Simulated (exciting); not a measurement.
The system is AgI.

```
I Ag
1.0
     0.00000    3.08450    3.08450
     3.08450    0.00000    3.08450
     3.08450    3.08450    0.00000
I Ag
1 1
Cartesian
  3.0845 3.0845 3.0845
  0.0000 0.0000 0.0000
```

Measurements of this composition are mostly on another form, of space group No. 229.

Base run:

| Property | Result |
| --- | --- |
| Program | exciting sodium |
| Functional | LDA |
| Potentials or basis | all-electron LAPW+lo, shipped species files, valence relativity iora* |
| rgkmax | 9 |
| k mesh | 8 × 8 × 8 |
| Occupations | gaussian, width 0.02 eV |
| Spin | no spin polarisation |

Its results: band gap on the k mesh 0.52 eV, indirect (least direct gap 1.99 eV).

**Question.** The run is repeated on the same cell with these changes: functional from LDA to PBE. What comes out?

**Answer.** Band gap on the k mesh 0.73 eV, indirect (least direct gap 2.26 eV).

Caveats: spin-orbit coupling is left out, which moves the levels of the heavy elements.

A k mesh can miss the band edges.

Wall times with 2 atoms in the input: PBE single point, 1.9 min; LDA single point, 2.8 min. They ran on one thread of Arm Neoverse V2. Launch command: `OMP_NUM_THREADS=1 exciting_smp`. Each time covers all that its run computed. The hosts were shared with other jobs.
